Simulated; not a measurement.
MnPd:

```
Pd Mn
1.0
     2.87700    0.00000    0.00000
     0.00000    2.87700    0.00000
     0.00000    0.00000    3.58500
Pd Mn
1 1
Cartesian
  1.4385 1.4385 1.7925
  0.0000 0.0000 0.0000
```

Base run:

```yaml
Program: an electronic-structure code
Functional: PBEsol
Potentials_or_basis: built-in PAW
Cutoff: "420 eV (not typed: the program's choice for these potentials)"
k_mesh: 9 × 9 × 8
Occupations: gaussian, width 0.02 eV
Spin: collinear spin, ferromagnetic start
Starting_moments: "[0.0, 4.0] μB"
```

Its results: band gap on the k mesh none (metal or under the smearing width); pressure -4.3 GPa; net moment 4.37 μB per cell; site moments Pd +0.35; Mn +3.89 μB.

**Question.** The run is repeated on the same cell with these changes: functional from PBEsol to PBE; occupations from gaussian, width 0.02 eV to gaussian, width 0.05 eV. What comes out?

**Answer.** Band gap on the k mesh none (metal or under the smearing width); pressure 3.1 GPa; net moment 4.37 μB per cell; site moments Pd +0.36; Mn +3.91 μB.

Caveats: the PAW data sets come from PBE, with cores solved anew for the run's functional, which leaves a small shift of forces and pressure (some runs).

Wall times with 2 atoms in the input: PBEsol single point, 3.8 s; PBE single point, 3.9 s. They ran on 2 threads of Arm Neoverse V2. The times give a sense of scale, and aren't a controlled comparison. The hosts were shared with other jobs. The program was a development build.
